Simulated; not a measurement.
## Structures of CsAsF6: which is lowest?

Plane-wave DFT with scalar-relativistic PAW potentials, cutoff 420 eV, Γ-centred meshes chosen by cell and gap, Gaussian smearing with energies taken to zero width. Every cell was relaxed (cell and atoms) in a run of its own, within the symmetry of its start. Functional: PBE.

Relaxed structures (starts from databases or built by putting these elements on another compound's sites):
A. Fm-3m, 8 atoms in the computed cell, a = 9.600 Å; sites (symmetry × multiplicity) Cs m-3m × 4, As m-3m × 4, F 4m.m × 24; start: built
B. R-3, 8 atoms in the computed cell, a = 8.066 Å, c = 8.171 Å; sites (symmetry × multiplicity) Cs -3. × 3, As -3. × 3, F 1 × 18; start: database

**Question.** Rank them by energy. Could pressure change the order?

**Answer.**
| structure | group | E − E(lowest) (meV/atom) | V (Å³/atom) | gap on mesh (eV) |
| --- | --- | --- | --- | --- |
| B | R-3 | 0.0 | 19.18 | 5.26 |
| A | Fm-3m | 13.9 | 27.64 | 5.58 |

B is lowest, 14 meV/atom under A. The lowest is also the densest of these, so pressure wouldn't bring one of the others in at first order. Other structures may lie lower than all of these, and vibrations aren't counted.

Spin-orbit coupling is left out, which matters for the bands of heavy elements.

Run times: of two timed runs behind this (PBE cell relaxation; inputs of 8 atoms), the shorter took 16 s of wall time and the longer 29 s, on 1 to 4 threads of Arm Neoverse N1 or Arm Neoverse V1. Launch command of the longer: `dft run input.yaml --threads 1 --pin off --max-ram 2560MiB --backend cpu --events-out ev --progress --plain --runs-dir out`. The hosts were shared with other jobs. The program was a development build.
